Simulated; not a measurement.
# LiScS2: the cell at several levels of theory

An exercise on one series of results from a longer session: the logs are not shown, and one member is left open.

Code: an electronic-structure code. PAW datasets, plane waves, zero pressure. Computed at 0 K without zero-point motion; spin polarisation is off.

### The cell

It is trigonal, R-3m (No. 166); a = 3.691 Å, c = 18.147 Å in the conventional setting, 17.84 Å³ an atom. Near Li stand 6 S at 2.64 Å; near Sc stand 6 S at 2.58 Å; near S stand 3 Sc at 2.58 Å and 3 Li at 2.64 Å.

Structure file:

Space group R-3m:H (No. 166). a = 3.691 Å, b = 3.691 Å, c = 18.147 Å, α = 90.00°, β = 90.00°, γ = 120.00°
| atom | site | symmetry | x | y | z |
| --- | --- | --- | --- | --- | --- |
| Li | 3a | -3m | 0.0000 | 0.0000 | 0.0000 |
| Sc | 3b | -3m | 0.3333 | 0.6667 | 0.1667 |
| S | 6c | 3m | 0.6667 | 0.3333 | 0.0861 |

The first run:

File input.yaml:

```yaml
crystal:
  lattice:
    - [1.8454424101, 1.0654666722, 6.0488858]
    - [-1.8454424101, 1.0654666722, 6.0488858]
    - [0.0, -2.1309333445, 6.0488858]
  atoms:
    - { symbol: Li, position: [0.0, 0.0, 0.0] }
    - { symbol: Sc, position: [0.5, 0.5, 0.5] }
    - { symbol: S, position: [0.75277692, 0.75277692, 0.75277692] }
    - { symbol: S, position: [0.24722308, 0.24722308, 0.24722308] }
kpoints:
  mp_grid: { grid: [8, 8, 8] }
hamiltonian:
  xc: pbe
scf:
  occupations: { method: fermi_dirac, width: 0.02 }
relax:
  f_tol: 0.005
  cell: {}
```

On the command line:

```
> dft run input.yaml --threads 2 --pin off --max-ram 2211MiB --backend cpu --events-out ev --progress --plain --runs-dir out
```

Steps of the session up to this table: PBE: cell and atoms; Relaxing with r2SCAN; Relaxation with PBEsol; LDA: cell and atoms; Relaxation with HSE06.

One table of the session follows, with a row left open; its other results are not shown here.

```
 level  a (Å)   c (Å)  volume (Å³/atom)
   PBE  3.694  18.262            17.988
r2SCAN  3.690  18.230            17.917
PBEsol  3.648  17.987            17.275
   LDA  3.610  17.717            16.659
 HSE06      ?       ?                 ?
```

**Question.** Estimate the row for HSE06.

The run gave: a (Å): 3.683; c (Å): 18.182; volume (Å³/atom): 17.798. In the column «a (Å)» it lies between PBEsol (3.648) and r2SCAN (3.690).

In words: The first relaxation changed the volume by +0.8 % from the start. LDA gives the smallest cell and PBE the largest; they differ by 8.0 % in volume, a mean of 2.6 % in length. The meshes differ: PBE 8×8×8, r2SCAN 8×8×8, PBEsol 8×8×8, LDA 8×8×8, HSE06 6×6×6.

Wall times with 4 atoms in the input: LDA relaxation, 5.5 s; PBEsol relaxation, 9.9 s; PBE relaxation, 11 s; r2SCAN relaxation, 16 s; HSE06 relaxation, 3.2 min. They ran on 2 threads of Intel Xeon 6975P-C (Granite Rapids). This isn't a like-for-like benchmark. The hosts were shared with other jobs. The program was a development build.
